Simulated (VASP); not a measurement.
The system is BPO4.

```
P O B
1.0
    -2.16600    2.16600    3.32000
     2.16600   -2.16600    3.32000
     2.16600    2.16600   -3.32000
P O B
1 4 1
Direct
  0.00000 0.00000 0.00000
  0.00700 0.60900 0.87800
  0.87100 0.99300 0.60200
  0.73100 0.12900 0.12200
  0.39100 0.26900 0.39800
  0.75000 0.25000 0.50000
```

```yaml
Program: VASP 6.6.1
Task: relaxation of cell and atoms
Functional: vdW-DF
Potentials_or_basis: VASP PAW PBE potentials, release 64 (P, O, B)
Cutoff: 600 eV
k_mesh: 9 × 9 × 9
Occupations: fermi-dirac, width 0.05 eV
Spin: no spin polarisation
```

At the start: pressure 9.6 GPa; volume 10.38 Å³/atom.

**Question.** How do energy, volume and symmetry change on relaxing?

**Answer.** Over 16 steps the energy falls by 27.3 meV/atom and the volume is 10.88 Å³/atom (+4.8 %); space group I-4 (No. 82, to 0.05 Å).

Step by step:
| step | energy change (eV) | largest force (eV/Å) | pressure (GPa) | volume (Å³) |
| --- | --- | --- | --- | --- |
| 1 | 0.0000 | 1.5857 | 9.64 | 62.30 |
| 2 | 0.1592 | 2.3546 | -6.74 | 68.11 |
| 3 | -0.1534 | 0.3997 | 1.79 | 64.52 |
| 4 | -0.1535 | 0.3740 | 1.91 | 64.47 |
| 5 | -0.1447 | 0.5630 | -3.27 | 65.80 |
| 6 | -0.1606 | 0.1351 | -0.24 | 64.99 |
| 7 | -0.1628 | 0.0774 | -0.02 | 64.98 |
| 8 | -0.1637 | 0.0448 | 0.20 | 64.97 |
| 9 | -0.1637 | 0.0751 | 0.05 | 65.09 |
| 10 | -0.1638 | 0.0209 | 0.12 | 65.03 |
| 11 | -0.1639 | 0.0238 | -0.08 | 65.13 |
| 12 | -0.1639 | 0.0266 | -0.13 | 65.15 |
| 13 | -0.1639 | 0.0224 | -0.12 | 65.18 |
| 14 | -0.1640 | 0.0133 | -0.07 | 65.25 |
| 15 | -0.1640 | 0.0119 | -0.06 | 65.28 |
| 16 | -0.1640 | 0.0098 | 0.02 | 65.26 |

Final structure:
```cif
data_structure
_symmetry_space_group_name_H-M 'P 1'
_symmetry_Int_Tables_number 1
_cell_length_a 4.5887
_cell_length_b 4.5887
_cell_length_c 4.5887
_cell_angle_alpha 122.730
_cell_angle_beta 122.730
_cell_angle_gamma 85.333
_cell_volume 65.26
loop_
_atom_site_label
_atom_site_type_symbol
_atom_site_fract_x
_atom_site_fract_y
_atom_site_fract_z
_atom_site_occupancy
P1 P 0.00000 0.00000 0.00000 1
O1 O 0.01271 0.61491 0.88102 1
O2 O 0.86831 0.98729 0.60220 1
O3 O 0.73389 0.13169 0.11898 1
O4 O 0.38509 0.26611 0.39780 1
B1 B 0.75000 0.25000 0.50000 1
```

Caveat: the PAW data sets were made with another functional, which shifts forces and pressure a little.

The vdW-DF cell relaxation behind this (6 atoms in its input) took 34 min of wall time on one MPI rank of AMD EPYC 7R13 (Zen 3). The command was `mpirun -np 1 vasp_std > vasp.out`. The host was shared with other jobs, which can slow a run.
